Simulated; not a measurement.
H:

```
CELL_PARAMETERS angstrom
3.15593 0.00000 0.00000
-0.47063 3.12064 0.00000
-1.34265 -1.56032 2.39219
ATOMIC_POSITIONS crystal
H 0.04081 0.11633 0.99717
H 0.89139 0.92952 0.96226
```

The cell isn't the ideal one: atoms moved at random, drawn with an rms of 0.15 Å.

- Program: an electronic-structure code
- Task: relaxation of cell and atoms
- Functional: PBEsol
- Potentials or basis: all-electron LAPW, scalar-relativistic
- Basis error allowed: 0.001 eV/atom
- k mesh: 10 × 10 × 11
- Occupations: gaussian, width 0.1 eV
- Spin: no spin polarisation

At the start: volume 11.78 Å³/atom.

Task: Where does the relaxation end?

Result: Over 9 steps the energy falls by 178.1 meV/atom and the volume is 13.75 Å³/atom (+16.7 %); space group C2/m (No. 12, to 0.05 Å).

The path:
```csv
step,energy change (eV),largest force (eV/Å),volume (Å³)
1,0.0000,6.4290,23.56
2,-0.3483,0.6878,23.73
3,-0.3489,0.6011,23.80
4,-0.3551,0.0401,23.98
5,-0.3556,0.0024,24.77
6,-0.3561,0.0216,26.61
7,-0.3561,0.0099,27.27
8,-0.3561,0.0036,27.50
9,-0.3561,0.0036,27.50
```

Final structure:
```cif
data_structure
_symmetry_space_group_name_H-M 'P 1'
_symmetry_Int_Tables_number 1
_cell_length_a 3.3271
_cell_length_b 3.3413
_cell_length_c 3.3274
_cell_angle_alpha 116.252
_cell_angle_beta 116.055
_cell_angle_gamma 96.676
_cell_volume 27.50
loop_
_atom_site_label
_atom_site_type_symbol
_atom_site_fract_x
_atom_site_fract_y
_atom_site_fract_z
_atom_site_occupancy
H1 H 0.05146 0.11404 0.98522 1
H2 H 0.88073 0.93181 0.97421 1
```

Caveat: the volume moved by over 15 %.

The PBEsol cell relaxation behind this (2 atoms in its input) needed 3.9 min (wall time) on one thread of Intel Xeon at 2.7 GHz, with a peak memory of 1.6 GiB. Launch command: `dft run input.yaml --threads 1 --pin off --max-ram 3072MiB --backend cpu --events-out ev --progress --plain --runs-dir out`. The host was shared, and the program was a development build.
